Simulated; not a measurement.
# HfPt: frozen-core PAW against all-electron methods

```
CELL_PARAMETERS angstrom
3.23000 -0.03230 -0.03230
-0.03230 3.23000 -0.03230
-0.03230 -0.03230 3.23000
ATOMIC_POSITIONS crystal
Hf 0.00000 0.00000 0.00000
Pt 0.50000 0.50000 0.50000
```

Atoms are numbered in the order listed.

The cell comes from COD entry 1522741, which wasn't checked; take it as a given geometry. The listed cell was then made from it by scaling, straining or moving an atom.

Spin–orbit coupling is left out, though it moves levels of the heavy atoms by tenths of an eV or more.

All numbers are computed: DFT, PBEsol, PAW with the program's default frozen-core files, scalar-relativistic; DFT, PBEsol, all-electron PAW with datasets made for the crystal, scalar-relativistic; DFT, PBEsol, all-electron LAPW, scalar-relativistic.

For PAW: a Γ-centred 11×11×11 k mesh, Fermi–Dirac smearing of 0.03 eV, cutoff 420 eV, no spin polarisation; the PAW files were made with PBE, and the program remakes their frozen cores for this functional. The crystal-made all-electron datasets (AE datasets) take a cutoff of 400 eV at this cell. LAPW targets a basis error of 1 meV/atom. The runs share mesh, smearing and spin set-up. Plane-wave (PAW) pressures include the program's estimate of the Pulay term.

Stress and pressure are positive in compression.

The change that made this cell: equal xy, yz and zx engineering shear strains of -2 %.

No spin–orbit coupling: at heavy atoms the gradients can be off by tens of per cent for that reason.

In a metal, gradients converge slowly with the k mesh: the values move by tens of per cent from one mesh to another, at times in sign, so only the comparison on one mesh counts.

```json
{"quantity": "pressure (GPa)", "PAW": "13.31", "AE datasets": "13.33", "LAPW": "13.33"}
{"quantity": "stress yz (GPa)", "PAW": "1.40", "AE datasets": "1.39", "LAPW": "1.39"}
{"quantity": "stress xz (GPa)", "PAW": "1.40", "AE datasets": "1.39", "LAPW": "1.39"}
{"quantity": "stress xy (GPa)", "PAW": "1.40", "AE datasets": "1.39", "LAPW": "1.39"}
{"quantity": "field gradient Vzz at Pt2 (10²¹ V/m²)", "PAW": "?", "AE datasets": "?", "LAPW": "–"}
```

Question: Give the missing entry: row "field gradient Vzz at Pt2 (10²¹ V/m²)", column "AE datasets".

Answer: 4.61.

Question: Give the missing entry: row "field gradient Vzz at Pt2 (10²¹ V/m²)", column "PAW".

Answer: 4.54.

Run times: 3 timed runs behind this (inputs of 2 atoms) took 6.9 to 65 s of wall time each, on one thread of Intel Xeon Platinum 8488C (Sapphire Rapids). Launch command: `dft run input.yaml --threads 1 --pin off --max-ram 3072MiB --backend cpu --events-out ev --progress --plain --runs-dir out`. The hosts were shared, so the times are rough. The program was a development build.
